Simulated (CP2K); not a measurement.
Runs of CP2K 2026.2 on CrCuO2. Symmetry: R-3m, No. 166, trigonal system. The conventional cell has a = 2.973 Å, b = 2.973 Å, c = 17.100 Å, α = 90.00°, β = 90.00°, γ = 120.00°. Cu (site symmetry -3m) is surrounded by 2 O at 1.85 Å. Cr (site symmetry -3m) is surrounded by 6 O at 1.99 Å. Around O (site symmetry 3m) lie 1 Cu at 1.85 Å and 3 Cr at 1.99 Å. 

```csv
level,potentials or basis,smearing,EPS_DEFAULT,NGRIDS,points a segment of the path (NPOINTS),bands added on the path,CUTOFF of the grids,pressure (GPa),moment (μB),largest force (eV/Å)
PBEsol,"GTH_POTENTIALS Cu GTH-PBE-q11, Cr GTH-PBE-q14; POTENTIAL_UZH O GTH-PBE-q6; TZVP-MOLOPT-SR-GTH, TZVP-MOLOPT-PBE-GTH basis",fermi-dirac 0.01 eV,1.0E-9,5,8,6,600 Ry,-1.3,3.00,(a)
PBE,"GTH_POTENTIALS Cu GTH-PBE-q11, Cr GTH-PBE-q14; POTENTIAL_UZH O GTH-PBE-q6; TZVP-MOLOPT-SR-GTH, TZVP-MOLOPT-PBE-GTH basis",fermi-dirac 0.05 eV,1.0E-10,5,10,6,600 Ry,5.9,3.00,(b)
r2SCAN,"POTENTIAL_UZH Cu GTH-SCAN-q11, Cr GTH-SCAN-q14, O GTH-SCAN-q6; TZVP-MOLOPT-SCAN-GTH basis",fermi-dirac 0.0259 eV,1.0E-10,4,6,4,850 Ry,2.7,3.00,0.24
LDA,"GTH_POTENTIALS Cu GTH-PADE-q11, Cr GTH-PADE-q14, O GTH-PADE-q6; TZVP-MOLOPT-SR-GTH, TZVP-MOLOPT-PBE-GTH basis",fermi-dirac 0.1 eV,1.0E-9,4,6,6,600 Ry,(c),3.00,0.28
```

Alike in all rows: task band structure; spin collinear, ferromagnetic start; cell as given; k mesh 10 × 10 × 10.

Estimate the missing entries.

(a) 0.26; (b) 0.21; (c) -8.2.

Caveats: the basis of atomic orbitals isn't converged, which shifts pressures, moduli and gaps; only a ferromagnetic start was run, and an antiferromagnetic order may lie lower in energy; the potentials were made for another functional, which shifts forces and pressure (some runs).

Wall-clock times with 4 atoms in the input: PBEsol band structure, 5.1 min; LDA band structure, 5.2 min; PBE band structure, 5.8 min; r2SCAN band structure, 22 min. They ran on 2 MPI ranks of Arm Neoverse V1. Launch command: `OMP_NUM_THREADS=1 mpirun -n 2 cp2k.psmp -i crcuo2_bands.inp -o crcuo2_bands.out`. Each time covers all that its run computed. The hosts were shared, so the times are rough.
